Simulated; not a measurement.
# Nb$_{3}$B$_{2}$: relaxed-ion elastic tensor

Level of theory: DFT PBE, scalar-relativistic, plane waves, PAW. Plane waves to 420 eV; Γ-centred k mesh 6×6×12; Fermi-Dirac smearing of 0.15 eV. No spin polarisation.

Relaxed structure:
```
Nb B
1.0
     6.21621    0.00000    0.00000
     0.00000    6.21621    0.00000
     0.00000    0.00000    3.30057
Nb B
6 4
Direct
  0.00000 0.00000 0.00000
  0.50000 0.50000 0.00000
  0.82165 0.32165 0.50000
  0.67835 0.82165 0.50000
  0.32165 0.17835 0.50000
  0.17835 0.67835 0.50000
  0.60531 0.10531 0.00000
  0.89469 0.60531 0.00000
  0.10531 0.39469 0.00000
  0.39469 0.89469 0.00000
```

It was relaxed at this level from a Materials Project cell. In a metal, frequencies and elastic constants depend on the k mesh and the smearing, soft modes and shear constants most.

(1) Give the relaxed-ion elastic constants (GPa, Voigt order xx yy zz yz xz xy, on the Cartesian axes of the cell above).

(2) Is the crystal stable against homogeneous strain?

(3) And the moduli of a polycrystal (Hill averages)?

Answers

(1)
C11 = 486.2, C12 = 105.3, C13 = 129.1, C22 = 486.2, C23 = 129.1, C33 = 432.8, C44 = 174.8, C55 = 174.8, C66 = 148.2 GPa; the others vanish.

(2) Yes: the least eigenvalue of the tensor is 148.2 GPa.

(3) B = 237 GPa, G = 168 GPa, E = 408 GPa, ν = 0.21.

The PBE elastic-constant run behind this (10 atoms in its input) took 16 min (wall time) on one thread of Intel Xeon 6975P-C (Granite Rapids), with a peak memory of 1.2 GiB. Launch command: `dft run input.yaml --threads 1 --pin off --max-ram 2560MiB --backend cpu --events-out ev --progress --plain --runs-dir out`. The host was shared, and the program was a development build.
